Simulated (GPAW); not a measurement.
Write an ASE script for GPAW 26.7.0 that does the following.

- Task: dielectric tensor
- Functional: PBE
- Potentials or basis: GPAW PAW data sets (gpaw-data 1.2.1)
- Cutoff: 450 eV
- Basis: pw
- k mesh: 7 × 7 × 7
- Occupations: fermi-dirac, width 0.001 eV
- Spin: no spin polarisation
- Response ecut: 80 eV
- Maxiter: 150
- Response k mesh: 20 × 20 × 20
- Response bands: 24
- Kernels: ["RPA", "Bootstrap", "ALDA"]
- Coarser k mesh: 14 × 14 × 14

Crystal: AlAs.

```xyz
2
Lattice="0.0000 2.8304 2.8304 2.8304 0.0000 2.8304 2.8304 2.8304 0.0000" Properties=species:S:1:pos:R:3 pbc="T T T"
As    4.2456    4.2456    4.2456
Al    0.0000    0.0000    0.0000
```

One way to write it, as run:

run.py

```python
import numpy as np
from ase import Atoms
from ase.dft.bandgap import bandgap
from ase.io import write
from gpaw import GPAW, PW
from gpaw.response.df import DielectricFunction

atoms = Atoms(['As', 'Al'],
              cell=[[0.0, 2.8304, 2.8304],
                    [2.8304, 0.0, 2.8304],
                    [2.8304, 2.8304, 0.0]],
              scaled_positions=[[0.75, 0.75, 0.75],
                                [0.0, 0.0, 0.0]],
              pbc=True)

calc = GPAW(mode=PW(450),
            xc='PBE',
            kpts={'size': (7, 7, 7), 'gamma': True},
            occupations={'name': 'fermi-dirac', 'width': 0.001},
            nbands=11,
            convergence={'density': 1e-06},
            maxiter=150,
            txt='gpaw.txt')
atoms.calc = calc
energy = atoms.get_potential_energy()
calc.write('gs.gpw')
write('result.traj', atoms)
print(f'Energy: {energy:.6f} eV')
print('Fermi level:', round(calc.get_fermi_level(), 4), 'eV')
print(f'Gap: {bandgap(calc)[0]:.4f} eV, direct: {bandgap(calc, direct=True)[0]:.4f} eV')

for size in [(14, 14, 14), (20, 20, 20)]:
    name = 'x'.join(str(n) for n in size)
    dense = calc.fixed_density(kpts={'size': size, 'gamma': True},
                               nbands=30, convergence={'bands': 24, 'eigenstates': 1e-7},
                               update_fermi_level=True, txt=f'dense-{name}.txt')
    dense.write(f'{name}.gpw', mode='all')
    df = DielectricFunction(f'{name}.gpw', frequencies=np.array([0.0]), hilbert=False, eta=0.001,
                            ecut=80, nbands=24, intraband=False, txt=f'df-{name}.txt')
    for xc in ['RPA', 'Bootstrap', 'ALDA']:
        for direction in ['x', 'y', 'z', [0, 1, 1], [1, 0, 1], [1, 1, 0]]:
            e0, e = df.get_macroscopic_dielectric_constant(xc=xc, direction=direction)
            print(f'{name} {xc} {direction}: {e0:.4f} without, {e:.4f} with local fields')
```

Potentials or basis: GPAW PAW data sets (gpaw-data 1.2.1), pw.

Launch:

```console
$ OMP_NUM_THREADS=1 python run.py
```

Results of the run:

| Property | Result |
| --- | --- |
| Band gap on the k mesh | 1.54 eV, indirect (least direct gap 2.06 eV) |
| Electronic dielectric tensor (diagonal) | 8.51 |

Caveat: the long-wavelength limit can be off by a per cent or two.

It took 2.1 min on 1 thread of Intel(R) Xeon(R) 6975P-C (Granite Rapids), on a shared host, peak memory 0.92 GiB.
